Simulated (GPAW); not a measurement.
The system is SnO2 (Cassiterite).

```
Sn O
1.0
     4.73800    0.00000    0.00000
     0.00000    4.73800    0.00000
     0.00000    0.00000    3.18650
Sn O
2 4
Direct
  0.50000 0.50000 0.50000
  0.00000 0.00000 0.00000
  0.80710 0.19290 0.50000
  0.69290 0.69290 0.00000
  0.19290 0.80710 0.50000
  0.30710 0.30710 0.00000
```

```yaml
Program: GPAW 26.7.0
Task: relaxation of cell and atoms
Functional: TASK
Potentials_or_basis: GPAW PAW data sets (gpaw-data 1.2.1)
Cutoff: 800 eV
Basis: pw
k_mesh: 4 × 4 × 5
Occupations: fermi-dirac, width 0.05 eV
Spin: no spin polarisation
```

At the start: pressure 11.0 GPa; volume 11.92 Å³/atom.

**Question.** How do energy, volume and symmetry change on relaxing?

**Answer.** Over 11 steps the energy falls by 22.7 meV/atom and the volume is 12.56 Å³/atom (+5.4 %); space group P4_2/mnm (No. 136, to 0.05 Å).

The path:
```
step  energy change (eV)  largest force (eV/Å)  pressure (GPa)  volume (Å³)
   1              0.0000                0.3308           11.04        71.53
   2             -0.0323                0.1882            9.45        71.95
   3             -0.1097                0.2743            2.61        74.05
   4             -0.1184                0.2630            1.28        74.55
   5             -0.1288                0.1293           -0.32        75.25
   6             -0.1313                0.0229           -0.44        75.38
   7             -0.1320                0.0325           -0.23        75.34
   8             -0.1327                0.0622           -0.01        75.29
   9             -0.1342                0.0859            0.31        75.25
  10             -0.1355                0.0660            0.34        75.28
  11             -0.1361                0.0204            0.15        75.36
```

Final structure:
```cif
data_structure
_symmetry_space_group_name_H-M 'P 1'
_symmetry_Int_Tables_number 1
_cell_length_a 4.8474
_cell_length_b 4.8474
_cell_length_c 3.2073
_cell_angle_alpha 90.000
_cell_angle_beta 90.000
_cell_angle_gamma 90.000
_cell_volume 75.36
loop_
_atom_site_label
_atom_site_type_symbol
_atom_site_fract_x
_atom_site_fract_y
_atom_site_fract_z
_atom_site_occupancy
Sn1 Sn 0.50000 0.50000 0.50000 1
Sn2 Sn 0.00000 0.00000 0.00000 1
O1 O 0.80640 0.19360 0.50000 1
O2 O 0.69361 0.69361 0.00000 1
O3 O 0.19360 0.80640 0.50000 1
O4 O 0.30639 0.30639 0.00000 1
```

Caveat: the k mesh is coarse; the real-space grid changes only in steps as the cell moves; the PAW data sets were made with another functional, which shifts forces and pressure a little.

The TASK cell relaxation behind this (6 atoms in its input) took 35 min of wall time on one thread of Intel Xeon Platinum 8488C (Sapphire Rapids). The host was shared, so the time is rough.
